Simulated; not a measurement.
# One run on MnRh (P4/mmm): compressed by 4 % along z at fixed volume; spin–orbit coupling, moments along [001]

Level of theory: DFT, PBE, all-electron LAPW, Dirac equation with spin-orbit coupling.

Command: `dft run input.yaml --threads 3 --pin off --max-ram 6144MiB --backend cpu --events-out ev --progress --plain --runs-dir out`

The folder start holds the state saved by an earlier run of the same cell, from which the iterations begin.

```yaml
crystal:
  lattice:
    - [3.1067694906, 0.0, 0.0]
    - [0.0, 3.1067694906, 0.0]
    - [0.0, 0.0, 2.92224]
  atoms:
    - { symbol: Mn, position: [0.0, 0.0, 0.0], spin: 3.5, spin_axis: [0.0, 0.0, 1.0] }
    - { symbol: Rh, position: [0.5, 0.5, 0.5], spin: 0.5, spin_axis: [0.0, 0.0, 1.0] }
magnetization:
  noncollinear: true
  spin_orbit: true
kpoints:
  mp_grid: { grid: [9, 9, 10] }
scf:
  occupations: { method: fermi_dirac, width: 0.05 }
  convergence: { dr2_threshold: 1.0e-08 }
  max_iter: 60
  lower_state_search: "off"
hamiltonian:
  xc: pbe
  pseudopotentials: { kind: all_electron, lapw: { basis_error: 2.5e-05 } }
output:
  eigenvalues: false
  hubbard: { sites: [{ species: Mn, l: d }, { species: Rh, l: d }] }
checkpoint:
  write: state
  compress: false
  write_every: 100000
  read: start
```

Log:

```
Warning: checkpoint.read: spin treatment differs: saved collinear, current noncollinear; the saved charge density seeds this run and the saved magnetisation is carried along the axis that this deck's starting moments share; the saved density holds an absolute magnetisation of 4.2e0 μB; saved orbitals and DFT+U occupations are not carried
settings of this run that can trade accuracy for cost: output.eigenvalues: false. Do not mix this run's numbers with those of runs without the same settings; the input reference describes each key
Mn: projections on atomic orbitals take those of the free atom 1s2 2s2 2p6 3s2 3p6 3d5 4s2, of charge +0.00 (hamiltonian.pseudopotentials.projection_atoms)
Rh: projections on atomic orbitals take those of the free atom 1s2 2s2 2p6 3s2 3p6 3d10 4s2 4p6 4d8 5s1, of charge +0.00 (hamiltonian.pseudopotentials.projection_atoms)
LAPW: plane waves up to 10.164 Å⁻¹, error target 2.5e-5 eV per atom; Dirac's equation on spinors; Mn in spheres of 1.300 Å, 15 of its electrons in bands; Rh in spheres of 1.339 Å, 33 of its electrons in bands (how accurate: hamiltonian.pseudopotentials.lapw.basis_error, Limitations)
Engine: dft
Pseudopotentials: kind: all_electron
Pseudopotential: Mn, LAPW, valence charge 15, lapw/all_electron/dirac/gaussian/Mn, Dirac's equation, gaussian nucleus
Pseudopotential: Rh, LAPW, valence charge 33, lapw/all_electron/dirac/gaussian/Rh, Dirac's equation, gaussian nucleus
Functional definition: PBE
  parameter kappa = 0.804
  parameter beta = 0.06672455060314922
  exchange = pbe_x(kappa = kappa, mu = beta*pi^2/3)
  correlation = pbe_c(beta = beta)
Crystal: 2 atoms, lattice volume = 28.206 Å³
Basis set: ecut = 393.6358034134 eV, 489 PW (Γ), exchange–correlation at level 2
Bands: 58, of which v1, the nominal top of the filled ones, is band 48 counted from 1 (47 counted from 0)
Symmetry: 8 space group operations + 8 with time reversal
Magnetic group: BNS 123.345 (UNI 1005), of the structure as read, at distance tolerance 3.0e-5 Å
k-points: 90 of 810 (time reversal used)
Non-local potential: Mn, projectors of the file, none
Non-local potential: Rh, projectors of the file, none
Initial density: read from a saved state, or passed on in memory by an earlier SCF of this step, an earlier step, the calling program or the single point that the run made first
Starting moments: Σ|m| = 4 μB on 2 of 2 sites; this step starts from the density that it was given
Initial wavefunctions: plane waves of lowest kinetic energy (no species holds an atomic orbital)
Functional: x = pbe(κ = 0.804, μ = 0.2195149727645171), c = pbe(β = 0.06672455060314922)
iter 1 solved again at ethr=9.75e-8 eV; its pass at ethr=1.00e-1 eV (dr2=4.68e-5 eV) is discarded
SCF iter   1: F=—  HF=-161741.184346 eV  |F-HF|=—  |Δ(HF+E_count)|=         —  Δρ=3.52e-4  dr2=4.61e-5  dr2_m=1.93e-5  ethr=9.75e-8  |M|=4.06e0 ∫|m|=4.14e0 μB  β_m=0.30  ⟨swp⟩=5.0  Hψ=42966  notcnv=0
the basis was enlarged: its passes take 39.6 MiB over the memory plan, 3 of 3 planned eigensolver slots
preconditioner: auto → Kerker (q_TF=auto, 2.981 Å⁻¹)  [metal: Δε(μ)=0.005 eV  Ē_g=6.397 eV  σ=0.050 eV  W_gap=0.03  n_scr=18 (ndim 8)  ℏωp=28.0 eV  f_vac=0.000  D(μ)=2.10/eV (n_scr^D=26)]
spin=Noncollinear: Kerker preconditioning applied to the charge; magnetization (m_x, m_y, m_z) channels mix plain (no charge-response kernel on spin).
SCF iter   2: F=—  HF=-161741.182242 eV  |F-HF|=—  |Δ(HF+E_count)|=   2.10e-3  Δρ=2.68e-4  dr2=1.25e-5  dr2_m=1.23e-5  ethr=9.60e-8  |M|=4.06e0 ∫|m|=4.13e0 μB  β_m=0.57  ⟨swp⟩=2.0  Hψ=15361  notcnv=0
SCF iter   3: F=—  HF=-161741.180938 eV  |F-HF|=—  |Δ(HF+E_count)|=   1.30e-3  Δρ=7.98e-4  dr2=3.07e-4  dr2_m=1.52e-6  ethr=2.61e-8  |M|=4.06e0 ∫|m|=4.14e0 μB  β_m=0.44  ⟨swp⟩=3.0  Hψ=16862  notcnv=0
SCF iter   4: F=—  HF=-161741.180799 eV  |F-HF|=—  |Δ(HF+E_count)|=   1.39e-4  Δρ=5.74e-4  dr2=1.52e-4  dr2_m=1.08e-6  ethr=2.61e-8  |M|=4.06e0 ∫|m|=4.14e0 μB  β_m=0.33  ⟨swp⟩=3.0  Hψ=16730  notcnv=0
SCF iter   5: F=—  HF=-161741.180747 eV  |F-HF|=—  |Δ(HF+E_count)|=   5.18e-5  Δρ=1.52e-4  dr2=9.50e-6  dr2_m=3.43e-7  ethr=2.61e-8  |M|=4.06e0 ∫|m|=4.13e0 μB  β_m=0.52  ⟨swp⟩=2.0  Hψ=15361  notcnv=0
iter 6 solved again at ethr=4.69e-10 eV; its pass at ethr=1.98e-8 eV (dr2=2.25e-7 eV) is discarded
SCF iter   6: F=—  HF=-161741.180744 eV  |F-HF|=—  |Δ(HF+E_count)|=   2.75e-6  Δρ=2.11e-5  dr2=2.25e-7  dr2_m=4.27e-8  ethr=4.69e-10  |M|=4.06e0 ∫|m|=4.13e0 μB  β_m=0.76  ⟨swp⟩=2.0  Hψ=26042  notcnv=0
SCF iter   7: F=—  HF=-161741.180745 eV  |F-HF|=—  |Δ(HF+E_count)|=   6.61e-7  Δρ=2.09e-5  dr2=2.51e-7  dr2_m=2.43e-9  ethr=4.69e-10  |M|=4.06e0 ∫|m|=4.13e0 μB  β_m=0.83  ⟨swp⟩=2.9  Hψ=15534  notcnv=0
SCF iter   8: F=—  HF=-161741.180745 eV  |F-HF|=—  |Δ(HF+E_count)|=   4.31e-9  Δρ=6.58e-6  dr2=2.56e-8  dr2_m=5.07e-11  ethr=4.69e-10  |M|=4.06e0 ∫|m|=4.13e0 μB  β_m=0.91  ⟨swp⟩=2.0  Hψ=15361  notcnv=0
iter 9 did not close the SCF: its close was put off for a basis of augmented plane waves that was refined there (scf_convergence_deferred on its scf_iter line)
SCF iter   9: F=-161741.180745 eV  HF=-161741.180745 eV  |F-HF|=4.31e-9  |Δ(HF+E_count)|=   2.07e-9  Δρ=1.86e-6  dr2=1.97e-9  dr2_m=3.01e-12  ethr=5.34e-11  |M|=4.06e0 ∫|m|=4.13e0 μB  β_m=0.92  ⟨swp⟩=2.0  Hψ=15361  notcnv=0
SCF iter  10: F=—  HF=-161741.182064 eV  |F-HF|=—  |Δ(HF+E_count)|=         —  Δρ=2.66e-7  dr2=1.15e-11  dr2_m=4.64e-12  ethr=1.82e-11 (applied; sched 4.11e-12)  |M|=4.06e0 ∫|m|=4.13e0 μB  β_m=0.92  ⟨swp⟩=2.0  Hψ=15361  notcnv=0
the basis was enlarged: its passes take 58.6 MiB over the memory plan, 3 of 3 planned eigensolver slots
SCF iter  11: F=—  HF=-161741.182077 eV  |F-HF|=—  |Δ(HF+E_count)|=   1.26e-5  Δρ=1.98e-5  dr2=6.80e-8  dr2_m=2.59e-8  ethr=2.01e-11 (applied; sched 1.00e-12)  |M|=4.06e0 ∫|m|=4.14e0 μB  β_m=0.96  ⟨swp⟩=3.0  Hψ=16840  notcnv=0
SCF iter  12: F=—  HF=-161741.182077 eV  |F-HF|=—  |Δ(HF+E_count)|=   3.55e-7  Δρ=1.53e-5  dr2=3.04e-8  dr2_m=1.56e-8  ethr=2.01e-11 (applied; sched 1.00e-12)  |M|=4.06e0 ∫|m|=4.14e0 μB  β_m=0.98  ⟨swp⟩=3.0  Hψ=16854  notcnv=0
SCF iter  13: F=—  HF=-161741.182078 eV  |F-HF|=—  |Δ(HF+E_count)|=   6.59e-7  Δρ=3.18e-5  dr2=3.43e-7  dr2_m=8.10e-9  ethr=2.06e-11 (applied; sched 1.00e-12)  |M|=4.06e0 ∫|m|=4.14e0 μB  β_m=0.67  ⟨swp⟩=3.0  Hψ=17180  notcnv=0  recentre
SCF iter  14: F=—  HF=-161741.182077 eV  |F-HF|=—  |Δ(HF+E_count)|=   7.36e-7  Δρ=1.57e-5  dr2=1.32e-7  dr2_m=1.04e-10  ethr=2.05e-11 (applied; sched 1.00e-12)  |M|=4.06e0 ∫|m|=4.14e0 μB  β_m=0.57  ⟨swp⟩=3.0  Hψ=16984  notcnv=0
SCF iter  15: F=-161741.182077 eV  HF=-161741.182077 eV  |F-HF|=5.88e-9  |Δ(HF+E_count)|=   3.22e-8  Δρ=3.12e-6  dr2=5.68e-9  dr2_m=1.06e-10  ethr=1.82e-11 (applied; sched 1.00e-12)  |M|=4.06e0 ∫|m|=4.14e0 μB  ⟨swp⟩=2.0  Hψ=15361  notcnv=0
SCF 1 converged in 15 iterations: F = -161741.182077 eV  dr2 = 5.68e-9
SCF converged after 15 iterations
Magnetization: |M| = 4.0627 μB,  M = (-0.0000, +0.0000, +4.0627) μB
Absolute magnetization: 4.1352 μB (∫|m|)
  site 0: m = (+0.0000, +0.0000, +3.5396) μB, |m| = 3.5396 μB  (R = 1.30 Å)
  site 1: m = (+0.0000, +0.0000, +0.5023) μB, |m| = 0.5023 μB  (R = 1.34 Å)
Free energy (F): -161741.182077 eV
Harris-Foulkes:  -161741.182077 eV  (|F-HF|=5.88e-9)
Internal energy: -161741.165428 eV  (E = F + TS)
E sigma→0 (E₀):  -161741.173753 eV
Entropy (-TS):   -0.016649 eV (-8.325 meV/atom)
Fermi energy:    19.550031 eV
--- Per-component energies (eV) ---
  E_band       = -5819.753726
  E_kinetic    = 167676.435210
  E_xc         = -5206.699394
  E_electrostatic = -324210.901244  (all electrons and nuclei)
  E_smearing   = -0.016649  (= −TS)
  E_closure    = 0.000000  (closes the sum)
  E_atoms      = -161724.172851  (free atoms, spherical and without spin; not in F)
  Σ components = -161741.182077   (vs F -161741.182077, Δ=0.00e0)
  Basis errors (estimates in eV, not in F): energy 6.4e-6 per atom: plane waves 5.3e-6 (2.8e-6 summed), levels above the bands 1.1e-68, relativity 3.9e-9, radial functions 1.1e-6, core shells 1.2e-8; eigenvalues (radial functions only) 5.4e-8; not estimated: angular momenta, meshes, grids; target (lapw.basis_error) 2.5e-5; muffin-tin radii Mn 1.300 Å, Rh 1.339 Å
--- Occupation matrices: 2 shells (Löwdin-built; ε = 2.00e-2, provisional) ---
  Mn0 d_3D: site group D4h (4/mmm)
  Mn0 d_3D spinor Tr n = 5.5764  λ = 0.119 0.128 0.228 0.241 0.244 0.872 0.889 0.889 0.977 0.989  [2× z2 0.50 (Eg 1.00) E1/2g(0.50) | 3× xz 0.33 (T2g 1.00) E3/2g(0.67) | 3× xy 0.33 (T2g 1.00) E3/2g(0.67) | 2× x2-y2 0.50 (Eg 1.00) E1/2g(0.50)]
  Rh1 d_4D: site group D4h (4/mmm)
  Rh1 d_4D spinor Tr n = 8.3923  λ = 0.682 0.698 0.840 0.842 0.857 0.862 0.862 0.878 0.920 0.951  [2× x2-y2 0.49 (Eg 0.98) E1/2g(0.50) | 6× xy 0.33 (T2g 0.98) E3/2g(0.67) | z2 0.96 (Eg 0.96) E1/2g(1.00) | x2-y2 0.98 (Eg 0.98) E3/2g(1.00)]
  Tr n, λ and their labels are of the run-group-symmetrised matrices; stabiliser: 16 of 32 elements of G0×{1,Θ} (closed), max defect 3.1e-15 at τ = 4.2e-3
settings of this run that can trade accuracy for cost: output.eigenvalues: false. Do not mix this run's numbers with those of runs without the same settings; the input reference describes each key
```

occupations.tsv:

```
# site	symbol	l	channel	k	occupation	cluster	real_ylm_label	real_ylm_weight	cubic_label	cubic_weight	pseudocubic_irrep	site_irrep	w_site_irrep	cell_site_irrep	w_cell_site_irrep
# projection_atom_Mn: 1s2 2s2 2p6 3s2 3p6 3d5 4s2
# projection_atom_Rh: 1s2 2s2 2p6 3s2 3p6 3d10 4s2 4p6 4d8 5s1
# site_irrep/w_site_irrep = the cluster's dominant irrep under the shell's site group (Mulliken, in the setting of the per-shell frame z, x; double-valued rows on a spinor block under rep=spin_orbital) and its weight, the cluster's purity; - without a site group
# cell_site_irrep/w_cell_site_irrep = the same under the site's group on the run's cell, the crystal's operations that keep its lattice, with its own per-shell comment where it differs; - as there, and where that group is no smaller or either group is refused
# basis = Löwdin-built
# labels = run-group-symmetrised matrices
# epsilon = 0.02 provisional = true under_converged = false
# stabiliser = 16/32 closed max_defect = 3.1139e-15 tolerance = 0.0042426
# site 0 Mn l=2_3D: orbit=0, site group D4h (4/mmm), |G|=16, z=[0.000000, 0.000000, 1.000000], x=[1.000000, 0.000000, 0.000000], rep=spin_orbital
0	Mn	2_3D	spinor	0	0.118774	0	z2	0.4999	z2	0.4999	Eg	E1/2g	0.5000	-	-
0	Mn	2_3D	spinor	1	0.128324	0	z2	0.4999	z2	0.4999	Eg	E1/2g	0.5000	-	-
0	Mn	2_3D	spinor	2	0.228368	1	xz	0.3333	xz	0.3333	T2g	E3/2g	0.6667	-	-
0	Mn	2_3D	spinor	3	0.240986	1	xz	0.3333	xz	0.3333	T2g	E3/2g	0.6667	-	-
0	Mn	2_3D	spinor	4	0.244025	1	xz	0.3333	xz	0.3333	T2g	E3/2g	0.6667	-	-
0	Mn	2_3D	spinor	5	0.871570	2	xy	0.3333	xy	0.3333	T2g	E3/2g	0.6667	-	-
0	Mn	2_3D	spinor	6	0.889223	2	xy	0.3333	xy	0.3333	T2g	E3/2g	0.6667	-	-
0	Mn	2_3D	spinor	7	0.889476	2	xy	0.3333	xy	0.3333	T2g	E3/2g	0.6667	-	-
0	Mn	2_3D	spinor	8	0.976917	3	x2-y2	0.5000	x2-y2	0.5000	Eg	E1/2g	0.5000	-	-
0	Mn	2_3D	spinor	9	0.988748	3	x2-y2	0.5000	x2-y2	0.5000	Eg	E1/2g	0.5000	-	-
# Tr n = 5.576412
# site 1 Rh l=2_4D: orbit=1, site group D4h (4/mmm), |G|=16, z=[0.000000, 0.000000, 1.000000], x=[1.000000, 0.000000, 0.000000], rep=spin_orbital
1	Rh	2_4D	spinor	0	0.682057	0	x2-y2	0.4909	x2-y2	0.4909	Eg	E1/2g	0.5000	-	-
1	Rh	2_4D	spinor	1	0.698113	0	x2-y2	0.4909	x2-y2	0.4909	Eg	E1/2g	0.5000	-	-
1	Rh	2_4D	spinor	2	0.840445	1	xy	0.3286	xy	0.3286	T2g	E3/2g	0.6667	-	-
1	Rh	2_4D	spinor	3	0.841750	1	xy	0.3286	xy	0.3286	T2g	E3/2g	0.6667	-	-
1	Rh	2_4D	spinor	4	0.857025	1	xy	0.3286	xy	0.3286	T2g	E3/2g	0.6667	-	-
1	Rh	2_4D	spinor	5	0.861737	1	xy	0.3286	xy	0.3286	T2g	E3/2g	0.6667	-	-
1	Rh	2_4D	spinor	6	0.861795	1	xy	0.3286	xy	0.3286	T2g	E3/2g	0.6667	-	-
1	Rh	2_4D	spinor	7	0.877790	1	xy	0.3286	xy	0.3286	T2g	E3/2g	0.6667	-	-
1	Rh	2_4D	spinor	8	0.920105	2	z2	0.9619	z2	0.9619	Eg	E1/2g	1.0000	-	-
1	Rh	2_4D	spinor	9	0.951435	3	x2-y2	0.9772	x2-y2	0.9772	Eg	E3/2g	1.0000	-	-
# Tr n = 8.392253
```

Site moments (μB): Mn1 (0.00, 0.00, 3.54); Rh2 (0.00, 0.00, 0.50). Cell moment 4.06 μB.

The runs typed with the search for lower states off end where their start leads. The magnetic state is the one that this cell and start allow. It needn't be the compound's measured order, which may need a larger cell or be absent.

It took 5.2 min on 3 threads of Arm Neoverse V1, with other jobs on the host, peak memory 1.6 GiB.
